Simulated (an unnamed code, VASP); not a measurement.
# GaSe in VASP and in the unnamed code

Contents of INCAR:

```
ALGO = Fast
EDIFF = 1E-7
ENCUT = 520
GGA = RE
ISIF = 2
ISMEAR = -1
LASPH = T
LCHARG = F
LREAL = F
LWAVE = F
NBANDS = 48
NELM = 60
PREC = Accurate
SIGMA = 0.05
```

Contents of KPOINTS:

```
k-points
0
Gamma
  6 6 2
```

File POSCAR:

```
GaSe
1.0
    3.7420000000      0.0000000000      0.0000000000
   -1.8710000000      3.2406670610      0.0000000000
    0.0000000000      0.0000000000     15.9190000000
Se Ga
4 4
Direct
    0.6666666667      0.3333333333      0.4000000000
    0.3333333333      0.6666666667      0.9000000000
    0.6666666667      0.3333333333      0.1000000000
    0.3333333333      0.6666666667      0.6000000000
    0.6666666667      0.3333333333      0.8230000000
    0.3333333333      0.6666666667      0.3230000000
    0.6666666667      0.3333333333      0.6770000000
    0.3333333333      0.6666666667      0.1770000000
```

File KPOINTS_OPT:

```
path GMKGALHA,LM,KH
20
line-mode
reciprocal
 0.0000000000  0.0000000000  0.0000000000  G
 0.5000000000  0.0000000000  0.0000000000  M

 0.5000000000  0.0000000000  0.0000000000  M
 0.3333333333  0.3333333333  0.0000000000  K

 0.3333333333  0.3333333333  0.0000000000  K
 0.0000000000  0.0000000000  0.0000000000  G

 0.0000000000  0.0000000000  0.0000000000  G
 0.0000000000  0.0000000000  0.5000000000  A

 0.0000000000  0.0000000000  0.5000000000  A
 0.5000000000  0.0000000000  0.5000000000  L

 0.5000000000  0.0000000000  0.5000000000  L
 0.3333333333  0.3333333333  0.5000000000  H

 0.3333333333  0.3333333333  0.5000000000  H
 0.0000000000  0.0000000000  0.5000000000  A

 0.5000000000  0.0000000000  0.5000000000  L
 0.5000000000  0.0000000000  0.0000000000  M

 0.3333333333  0.3333333333  0.0000000000  K
 0.3333333333  0.3333333333  0.5000000000  H
```

File input.yaml:

```yaml
crystal:
  lattice:
    - [3.742, 0.0, 0.0]
    - [-1.871, 3.240667061, 0.0]
    - [0.0, 0.0, 15.919]
  atoms:
    - { symbol: Se, position: [0.6666666667, 0.3333333333, 0.4] }
    - { symbol: Se, position: [0.3333333333, 0.6666666667, 0.9] }
    - { symbol: Se, position: [0.6666666667, 0.3333333333, 0.1] }
    - { symbol: Se, position: [0.3333333333, 0.6666666667, 0.6] }
    - { symbol: Ga, position: [0.6666666667, 0.3333333333, 0.823] }
    - { symbol: Ga, position: [0.3333333333, 0.6666666667, 0.323] }
    - { symbol: Ga, position: [0.6666666667, 0.3333333333, 0.677] }
    - { symbol: Ga, position: [0.3333333333, 0.6666666667, 0.177] }
hamiltonian:
  xc: revpbe
  pseudopotentials: { kind: paw }
kpoints:
  mp_grid: { grid: [6, 6, 2] }
  band_path:
    path:
      - [[0.0, 0.0, 0.0], [0.5, 0.0, 0.0], [0.3333333333, 0.3333333333, 0.0], [0.0, 0.0, 0.0], [0.0, 0.0, 0.5], [0.5, 0.0, 0.5], [0.3333333333, 0.3333333333, 0.5], [0.0, 0.0, 0.5]]
      - [[0.5, 0.0, 0.5], [0.5, 0.0, 0.0]]
      - [[0.3333333333, 0.3333333333, 0.0], [0.3333333333, 0.3333333333, 0.5]]
    npoints: 10
scf:
  occupations: { method: fermi_dirac, width: 0.05 }
  n_extra_bands: 20
output:
  forces: true
  stress: true
  eigenvalues: true
  fatbands: true
  write_density: true
  write_potential: true
  elf: true
  volumetric_format: npy
```

Alike in both runs: task band structure; functional revPBE; k mesh 6 × 6 × 2; occupations fermi-dirac, width 0.05 eV; no spin polarisation.

|  | VASP | unnamed code |
| --- | --- | --- |
| version | VASP 6.6.1 | unnamed code |
| potentials or method | VASP PAW PBE potentials, release 64 (Se, Ga_d) | unnamed-code PAW |
| plane-wave cutoff (eV) | 520 | 420 |
| valence electrons in the cell | 76 | 116 |

The unnamed code gave:

| Quantity | Value |
| --- | --- |
| gap on the k mesh at the Fermi level (eV) | 1.32 |
| least direct gap on the mesh (eV) | 1.32 |
| gap along the band path (eV) | 1.32 |
| pressure (GPa) | 4.5 |
| largest component of the traceless stress (GPa) | 1.92 |
| rms of the force components (eV/Å) | 0.521 |

**Question.** Estimate VASP's values.

**Answer.** gap on the k mesh at the Fermi level (eV): 1.31; least direct gap on the mesh (eV): 1.31; gap along the band path (eV): 1.31; pressure (GPa): 4.6; largest component of the traceless stress (GPa): 1.92; rms of the force components (eV/Å): 0.512.

Atom by atom the forces differ by 0.012 eV/Å (rms over components). The two sets of potentials don't hold the same shells in valence.

Caveats: this functional lacks dispersion, which binds the layers, so the pressure and a relaxed spacing across them are unreliable; the PAW data sets were made with another functional, which shifts forces and pressure a little (VASP); the PAW data sets come from PBE, with cores solved anew for the run's functional, which leaves a small shift of forces and pressure (unnamed code); forces of over 1 eV/Å show positions far from the minimum, so gaps and moduli don't describe the material at rest (unnamed code). As with any semilocal functional, this revPBE gap is likely too small.

Time and hardware:

|  | VASP | unnamed code |
| --- | --- | --- |
| wall time | not given | 20 s |
| run on | 1 core | 4 threads |
| processor | AMD EPYC 9R45 (Zen 5) | Arm Neoverse V2 |
| launch command | `mpirun -np 1 vasp_std > vasp.out` | `dft run input.yaml --threads 4 --pin off --max-ram 11264MiB --backend cpu --events-out ev --progress --plain --runs-dir out` |

Each run was timed once on a shared host, so it is rough. A run may also have computed things that aren't shown. The unnamed code was a development build.
